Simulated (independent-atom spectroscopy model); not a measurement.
Simulated microprobe data: single-scattering Monte Carlo (8000 tracks, Dirac elastic cross sections, Joy-Luo stopping), k-ratios against notional pure-element standards, absorption on the way out, no fluorescence or Coster-Kronig feeding. H to Be give no line.

**Question.** At 20 keV and take-off angle 52.5° a compound of density 3.506 g/cm³ gives the k-ratios Sr Lα 0.599, Si Kα 0.386. It holds only these elements. What is its simplest formula?

**Answer.** The composition follows by iterating the matrix correction: SrSi₂, with mass fractions Sr 60.9 %, Si 39.1 %. The matrix corrections, mass fraction over k-ratio, are Sr 1.02, Si 1.01; the escaping fractions of the generated X-rays are Sr 0.80, Si 0.78.

Run: 1.1 s of CPU time on 1 thread of Intel(R) Xeon(R) Processor @ 2.60GHz (shared host), peak memory 0.87 GiB. The time includes the standards where they had not yet been cached.
